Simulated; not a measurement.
Crystal: Sb.

```
CELL_PARAMETERS angstrom
0.00000 2.37124 2.37124
2.37124 0.00000 2.37124
2.37124 2.37124 0.00000
ATOMIC_POSITIONS crystal
Sb 0.00000 0.00000 0.00000
```

This isn't the form of Sb at room conditions, which is rhombohedral.

Base run:

| Item | Value |
| --- | --- |
| Program | unnamed code |
| Functional | PBEsol |
| Potentials or basis | all-electron LAPW, scalar-relativistic |
| Cutoff | 156 eV (chosen from the basis error) |
| Basis error allowed | 0.001 eV/atom |
| k mesh | 10 × 10 × 10 |
| Occupations | fermi-dirac, width 0.05 eV |
| Spin | no spin polarisation |

Its results: pressure -1.2 GPa.

Question: The run is repeated on the same cell with these changes: functional from PBEsol to r2SCAN. What comes out?

Answer: Pressure 1.1 GPa.

Wall times: PBEsol band structure, 3.9 s; r2SCAN band structure, 5.2 s. They ran on one thread of AMD EPYC 7R13 (Zen 3). Each time covers all that its run computed. The hosts were shared, so the times are rough. The program was a development build.
